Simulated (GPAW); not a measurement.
Set up this calculation in GPAW 26.7.0, as an ASE script.

```yaml
Task: relaxation of cell and atoms
Functional: BLYP
Dispersion: D4
Potentials_or_basis: PAW data sets generated in the run's folder for this functional
Cutoff: 800 eV
Basis: pw
k_mesh: 10 × 10 × 10
Occupations: fermi-dirac, width 0.05 eV
Spin: no spin polarisation
Eigensolver: davidson
Maxiter: 150
Optimizer: BFGS
Fmax: 0.02 eV/Å
Max_steps: 60
Convergence: density=1e-05 forces=0.0001
```

The structure of BAs lies in POSCAR:

```
BAs
1.0
    0.0000000000      2.3885000000      2.3885000000
    2.3885000000      0.0000000000      2.3885000000
    2.3885000000      2.3885000000      0.0000000000
As B
1 1
Direct
    0.7500000000      0.7500000000      0.7500000000
    0.0000000000      0.0000000000      0.0000000000
```

These files were run (other wordings do the same):

run.py

```python
from ase.calculators.mixing import SumCalculator
from ase.filters import FrechetCellFilter
from ase.io import read, write
from ase.optimize import BFGS
from dftd4.ase import DFTD4
from gpaw import GPAW, PW, setup_paths

setup_paths.insert(0, '.')

atoms = read('POSCAR')

calc = GPAW(mode=PW(800),
            xc='BLYP',
            kpts={'size': (10, 10, 10), 'gamma': True},
            occupations={'name': 'fermi-dirac', 'width': 0.05},
            nbands=11,
            convergence={'density': 1e-05, 'forces': 0.0001},
            eigensolver='davidson',
            maxiter=150,
            txt='gpaw.txt')
atoms.calc = SumCalculator([calc, DFTD4(method='blyp')])
opt = BFGS(FrechetCellFilter(atoms), trajectory='relax.traj', logfile='-')
done = opt.run(fmax=0.02, steps=60)
calc.write('gs.gpw')
write('result.traj', atoms)
print('Converged:', done)
print('Cell:', atoms.cell.cellpar().round(4))
print('Volume:', round(atoms.get_volume(), 4))
print(atoms.get_scaled_positions().round(5))
```

Potentials or basis: PAW data sets generated in the run's folder for this functional, pw.

The run is started by

```console
$ gpaw-setup -f BLYP As B
$ OMP_NUM_THREADS=1 python run.py
```

It gave:

```yaml
Relaxed_volume: 13.55 Å³/atom
Relaxed_cell: a = 3.372 Å, b = 3.372 Å, c = 3.372 Å, α = 60.00°, β = 60.00°, γ = 60.00°
Space_group_after_relaxing_to_0.05_Å: F-43m (No. 216)
Energy_gained_by_relaxing: 0.1 meV/atom
Ionic_steps: 3
Pressure_after_relaxing: 0.0 GPa
Band_gap_on_the_k_mesh: 1.41 eV, indirect (least direct gap 3.39 eV)
Dispersion_energy_per_atom: -0.731 eV
```

Caveat: the real-space grid changes only in steps as the cell moves.

Wall time 38 s on 1 thread of Intel(R) Xeon(R) 6975P-C (Granite Rapids), on a shared host, peak memory 0.28 GiB.
